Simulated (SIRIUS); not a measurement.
Set up this calculation in SIRIUS 7.12.0, as the native input.

```yaml
Task: band structure
Functional: PBE
Potentials_or_basis: all-electron FP-LAPW (no relativity for the valence, core without relativity)
Cutoff: 180 eV
Basis: apw+lo standard
k_mesh: 8 × 8 × 5
Occupations: fermi-dirac, width 0.05 eV
Spin: no spin polarisation
Muffin_tin_radii: Hf 2.53, S 2.19 bohr
Basis_cutoff_gk_cutoff: 3.64 1/bohr
Cutoff_of_density_and_potential_pw_cutoff: 20 1/bohr
lmax_of_the_basis: 11
lmax_of_density_and_potential: 8
Valence_relativity: none
Core_states: Hf 1s2s2p3s3p3d4s4p4d, S 1s
Local_orbitals_radial_functions: Hf 17, S 12
Reference_energy_of_the_basis: 0.16 Ha
Smallest_sphere_radius_times_basis_cutoff: 7.97
Core_relativity: none
Start_of_the_SCF: LDA density
```

HfS2:

```
Hf S
1.0
     3.63966    0.00000    0.00000
    -1.81983    3.15204    0.00000
     0.00000    0.00000    6.05556
Hf S
1 2
Direct
  0.00000 0.00000 0.00000
  0.33333 0.66667 0.23605
  0.66667 0.33333 0.76395
```

The cell is a database's computed one.

One way to write it, as run:

sirius.json

```json
{
  "control": {
    "processing_unit": "cpu",
    "std_evp_solver_name": "lapack",
    "gen_evp_solver_name": "lapack",
    "verbosity": 2,
    "print_forces": true,
    "ortho_rf": true,
    "use_second_variation": true,
    "rmt_max": 3.0,
    "num_bands_to_print": 24,
    "save_wf": true
  },
  "parameters": {
    "electronic_structure_method": "full_potential_lapwlo",
    "xc_functionals": ["XC_GGA_X_PBE", "XC_GGA_C_PBE"],
    "core_relativity": "none",
    "valence_relativity": "none",
    "num_fv_states": 37,
    "smearing": "fermi_dirac",
    "smearing_width": 0.0018374661,
    "pw_cutoff": 20,
    "gk_cutoff": 3.64,
    "lmax_apw": 11,
    "lmax_rho": 8,
    "lmax_pot": 8,
    "num_mag_dims": 0,
    "auto_rmt": 0,
    "ngridk": [8, 8, 5],
    "shiftk": [0, 0, 0],
    "num_dft_iter": 80,
    "energy_tol": 1e-07,
    "density_tol": 1e-05,
    "use_symmetry": true
  },
  "settings": {"tol_ne": 1e-10},
  "iterative_solver": {"type": "exact"},
  "mixer": {"type": "anderson", "beta": 0.5, "max_history": 8},
  "unit_cell": {
    "lattice_vectors": [[6.8779684858, 0.0, 0.0], [-3.4389842429, 5.9564954351, 0.0], [0.0, 0.0, 11.4433545989]],
    "atom_types": ["Hf", "S"],
    "atom_files": {"Hf": "Hf.json", "S": "S.json"},
    "atoms": {
      "Hf": [[0.0, 0.0, 0.0]],
      "S": [[0.3333333333, 0.6666666667, 0.23604795], [0.6666666667, 0.3333333333, 0.76395205]]
    }
  }
}
```

Hf.json

```json
{
  "name": "hafnium",
  "symbol": "Hf",
  "number": 72,
  "mass": 178.49,
  "rmin": 1e-06,
  "rmt": 2.53,
  "nrmt": 800,
  "rinf": 17.22,
  "core": "1s2s2p3s3p3d4s4p4d",
  "valence": [
    {"basis": [{"enu": -0.04, "dme": 0, "n": 0, "auto": 0}, {"enu": -0.04, "dme": 1, "n": 0, "auto": 0}]},
    {"l": 0, "n": 1, "basis": [{"enu": 0.06, "dme": 0, "n": 0, "auto": 0}]},
    {"l": 1, "n": 2, "basis": [{"enu": 0.06, "dme": 0, "n": 0, "auto": 0}]},
    {"l": 2, "n": 3, "basis": [{"enu": 0.06, "dme": 0, "n": 0, "auto": 0}]},
    {"l": 3, "n": 4, "basis": [{"enu": 0.06, "dme": 0, "n": 0, "auto": 0}]},
    {"l": 4, "n": 5, "basis": [{"enu": 0.06, "dme": 0, "n": 0, "auto": 0}]}
  ],
  "lo": [
    {"l": 0, "basis": [{"enu": 0.06, "dme": 0, "n": 0, "auto": 0}, {"enu": 0.06, "dme": 1, "n": 0, "auto": 0}]},
    {
      "l": 0,
      "basis": [{"enu": -2.2907, "dme": 0, "n": 5, "auto": 1}, {"enu": -2.2907, "dme": 1, "n": 5, "auto": 1}]
    },
    {
      "l": 0,
      "basis": [{"enu": -2.2907, "dme": 1, "n": 5, "auto": 1}, {"enu": 0.06, "dme": 0, "n": 0, "auto": 0}]
    },
    {"l": 0, "basis": [{"enu": 0.06, "dme": 0, "n": 0, "auto": 0}, {"enu": 2.5596, "dme": 0, "n": 0, "auto": 0}]},
    {"l": 1, "basis": [{"enu": 0.06, "dme": 0, "n": 0, "auto": 0}, {"enu": 0.06, "dme": 1, "n": 0, "auto": 0}]},
    {
      "l": 1,
      "basis": [{"enu": -1.143, "dme": 0, "n": 5, "auto": 1}, {"enu": -1.143, "dme": 1, "n": 5, "auto": 1}]
    },
    {"l": 1, "basis": [{"enu": -1.143, "dme": 1, "n": 5, "auto": 1}, {"enu": 0.06, "dme": 0, "n": 0, "auto": 0}]},
    {"l": 1, "basis": [{"enu": 0.06, "dme": 0, "n": 0, "auto": 0}, {"enu": 2.9346, "dme": 0, "n": 0, "auto": 0}]},
    {"l": 2, "basis": [{"enu": 0.06, "dme": 0, "n": 0, "auto": 0}, {"enu": 0.06, "dme": 1, "n": 0, "auto": 0}]},
    {"l": 2, "basis": [{"enu": 0.06, "dme": 1, "n": 0, "auto": 0}, {"enu": 0.06, "dme": 2, "n": 0, "auto": 0}]},
    {"l": 2, "basis": [{"enu": 0.06, "dme": 0, "n": 0, "auto": 0}, {"enu": 2.4972, "dme": 0, "n": 0, "auto": 0}]},
    {"l": 3, "basis": [{"enu": 0.06, "dme": 0, "n": 0, "auto": 0}, {"enu": 0.06, "dme": 1, "n": 0, "auto": 0}]},
    {
      "l": 3,
      "basis": [{"enu": -0.4673, "dme": 0, "n": 4, "auto": 1}, {"enu": -0.4673, "dme": 1, "n": 4, "auto": 1}]
    },
    {
      "l": 3,
      "basis": [{"enu": -0.4673, "dme": 1, "n": 4, "auto": 1}, {"enu": 0.06, "dme": 0, "n": 0, "auto": 0}]
    },
    {"l": 3, "basis": [{"enu": 0.06, "dme": 0, "n": 0, "auto": 0}, {"enu": 3.6845, "dme": 0, "n": 0, "auto": 0}]},
    {"l": 4, "basis": [{"enu": 0.06, "dme": 0, "n": 0, "auto": 0}, {"enu": 0.06, "dme": 1, "n": 0, "auto": 0}]},
    {"l": 4, "basis": [{"enu": 0.06, "dme": 0, "n": 0, "auto": 0}, {"enu": 3.0596, "dme": 0, "n": 0, "auto": 0}]}
  ],
  "free_atom": [... radial grid and density of the free atom, the start of the SCF ...]
}
```

S.json

```json
{
  "name": "sulphur",
  "symbol": "S",
  "number": 16,
  "mass": 32.065,
  "rmin": 1e-06,
  "rmt": 2.19,
  "nrmt": 800,
  "rinf": 13.52,
  "core": "1s",
  "valence": [
    {"basis": [{"enu": -0.04, "dme": 0, "n": 0, "auto": 0}, {"enu": -0.04, "dme": 1, "n": 0, "auto": 0}]},
    {"l": 0, "n": 1, "basis": [{"enu": -0.0766, "dme": 0, "n": 0, "auto": 0}]},
    {"l": 1, "n": 2, "basis": [{"enu": 0.06, "dme": 0, "n": 0, "auto": 0}]},
    {"l": 2, "n": 3, "basis": [{"enu": 0.06, "dme": 0, "n": 0, "auto": 0}]},
    {"l": 3, "n": 4, "basis": [{"enu": 0.06, "dme": 0, "n": 0, "auto": 0}]}
  ],
  "lo": [
    {
      "l": 0,
      "basis": [{"enu": -0.0766, "dme": 0, "n": 0, "auto": 0}, {"enu": -0.0766, "dme": 1, "n": 0, "auto": 0}]
    },
    {
      "l": 0,
      "basis": [{"enu": -0.0766, "dme": 1, "n": 0, "auto": 0}, {"enu": -0.0766, "dme": 2, "n": 0, "auto": 0}]
    },
    {
      "l": 0,
      "basis": [{"enu": -7.4163, "dme": 0, "n": 2, "auto": 1}, {"enu": -7.4163, "dme": 1, "n": 2, "auto": 1}]
    },
    {
      "l": 0,
      "basis": [{"enu": -0.0766, "dme": 0, "n": 0, "auto": 0}, {"enu": 2.4254, "dme": 0, "n": 0, "auto": 0}]
    },
    {"l": 1, "basis": [{"enu": 0.06, "dme": 0, "n": 0, "auto": 0}, {"enu": 0.06, "dme": 1, "n": 0, "auto": 0}]},
    {
      "l": 1,
      "basis": [{"enu": -5.4282, "dme": 0, "n": 2, "auto": 1}, {"enu": -5.4282, "dme": 1, "n": 2, "auto": 1}]
    },
    {
      "l": 1,
      "basis": [{"enu": -5.4282, "dme": 1, "n": 2, "auto": 1}, {"enu": 0.06, "dme": 0, "n": 0, "auto": 0}]
    },
    {"l": 1, "basis": [{"enu": 0.06, "dme": 0, "n": 0, "auto": 0}, {"enu": 3.8965, "dme": 0, "n": 0, "auto": 0}]},
    {"l": 2, "basis": [{"enu": 0.06, "dme": 0, "n": 0, "auto": 0}, {"enu": 0.06, "dme": 1, "n": 0, "auto": 0}]},
    {"l": 2, "basis": [{"enu": 0.06, "dme": 1, "n": 0, "auto": 0}, {"enu": 0.06, "dme": 2, "n": 0, "auto": 0}]},
    {"l": 2, "basis": [{"enu": 0.06, "dme": 0, "n": 0, "auto": 0}, {"enu": 3.3126, "dme": 0, "n": 0, "auto": 0}]},
    {"l": 3, "basis": [{"enu": 0.06, "dme": 0, "n": 0, "auto": 0}, {"enu": 0.06, "dme": 1, "n": 0, "auto": 0}]}
  ],
  "free_atom": [... radial grid and density of the free atom, the start of the SCF ...]
}
```

sirius_start.json

```json
{
  "control": {
    "processing_unit": "cpu",
    "std_evp_solver_name": "lapack",
    "gen_evp_solver_name": "lapack",
    "verbosity": 1,
    "print_forces": false,
    "ortho_rf": true,
    "use_second_variation": true,
    "rmt_max": 3.0,
    "num_bands_to_print": 24,
    "save_wf": false
  },
  "parameters": {
    "electronic_structure_method": "full_potential_lapwlo",
    "xc_functionals": ["XC_LDA_X", "XC_LDA_C_PW"],
    "core_relativity": "none",
    "valence_relativity": "none",
    "num_fv_states": 37,
    "smearing": "fermi_dirac",
    "smearing_width": 0.0055123983,
    "pw_cutoff": 20,
    "gk_cutoff": 2.91,
    "lmax_apw": 11,
    "lmax_rho": 8,
    "lmax_pot": 8,
    "num_mag_dims": 0,
    "auto_rmt": 0,
    "ngridk": [3, 3, 2],
    "shiftk": [0, 0, 0],
    "num_dft_iter": 30,
    "energy_tol": 0.01,
    "density_tol": 0.05,
    "use_symmetry": true
  },
  "settings": {"tol_ne": 1e-10},
  "iterative_solver": {"type": "exact"},
  "mixer": {"type": "anderson", "beta": 0.5, "max_history": 8},
  "unit_cell": {
    "lattice_vectors": [[6.8779684858, 0.0, 0.0], [-3.4389842429, 5.9564954351, 0.0], [0.0, 0.0, 11.4433545989]],
    "atom_types": ["Hf", "S"],
    "atom_files": {"Hf": "Hf.json", "S": "S.json"},
    "atoms": {
      "Hf": [[0.0, 0.0, 0.0]],
      "S": [[0.3333333333, 0.6666666667, 0.23604795], [0.6666666667, 0.3333333333, 0.76395205]]
    }
  }
}
```

sirius_bands.json

```json
{
  "control": {
    "processing_unit": "cpu",
    "std_evp_solver_name": "lapack",
    "gen_evp_solver_name": "lapack",
    "verbosity": 2,
    "print_forces": true,
    "ortho_rf": true,
    "use_second_variation": true,
    "rmt_max": 3.0,
    "num_bands_to_print": 24,
    "save_wf": true
  },
  "parameters": {
    "electronic_structure_method": "full_potential_lapwlo",
    "xc_functionals": ["XC_GGA_X_PBE", "XC_GGA_C_PBE"],
    "core_relativity": "none",
    "valence_relativity": "none",
    "num_fv_states": 37,
    "smearing": "fermi_dirac",
    "smearing_width": 0.0018374661,
    "pw_cutoff": 20,
    "gk_cutoff": 3.64,
    "lmax_apw": 11,
    "lmax_rho": 8,
    "lmax_pot": 8,
    "num_mag_dims": 0,
    "auto_rmt": 0,
    "ngridk": [8, 8, 5],
    "shiftk": [0, 0, 0],
    "num_dft_iter": 80,
    "energy_tol": 1e-07,
    "density_tol": 1e-05,
    "use_symmetry": true
  },
  "settings": {"tol_ne": 1e-10},
  "iterative_solver": {"type": "exact"},
  "mixer": {"type": "anderson", "beta": 0.5, "max_history": 8},
  "unit_cell": {
    "lattice_vectors": [[6.8779684858, 0.0, 0.0], [-3.4389842429, 5.9564954351, 0.0], [0.0, 0.0, 11.4433545989]],
    "atom_types": ["Hf", "S"],
    "atom_files": {"Hf": "Hf.json", "S": "S.json"},
    "atoms": {
      "Hf": [[0.0, 0.0, 0.0]],
      "S": [[0.3333333333, 0.6666666667, 0.23604795], [0.6666666667, 0.3333333333, 0.76395205]]
    }
  },
  "kpoints_rel": {
    "G": [0.0, 0.0, 0.0],
    "A": [0.0, 0.0, 0.5],
    "H": [0.3333333333, 0.3333333333, 0.5],
    "K": [0.3333333333, 0.3333333333, 0.0],
    "L": [0.5, 0.0, 0.5],
    "M": [0.5, 0.0, 0.0]
  },
  "kpoints_path": ["G", "M", "K", "G", "A", "L", "H", "A"]
}
```

Potentials or basis: all-electron FP-LAPW (no relativity for the valence, core without relativity), apw+lo standard.

Command:

```bash
$ OMP_NUM_THREADS=1 sirius.scf --input=sirius_start.json --output=start.json
$ OMP_NUM_THREADS=1 sirius.scf --input=sirius.json --output=output.json --task=1
$ OMP_NUM_THREADS=1 sirius.scf --input=sirius_bands.json --output=bands_out.json --task=2
```

Results of the run:

The largest force is 0.563 eV/Å and the band gap on the k mesh is 1.02 eV, indirect (least direct gap 1.64 eV). The band gap along the path is 0.99 eV, indirect (least direct gap 1.64 eV) and the all electrons inside the program's atomic spheres are Hf 69.71; S 14.57 (radii Hf 2.53, S 2.19 bohr).

Caveat: relativity is left out for the valence states, which matters for the heavier elements; relativity is left out for the core states; spin-orbit coupling is left out, which moves the levels of the heavy elements.

Wall time 4.7 min on 1 thread of Arm Neoverse V1, with other jobs on the host, peak memory 0.73 GiB.
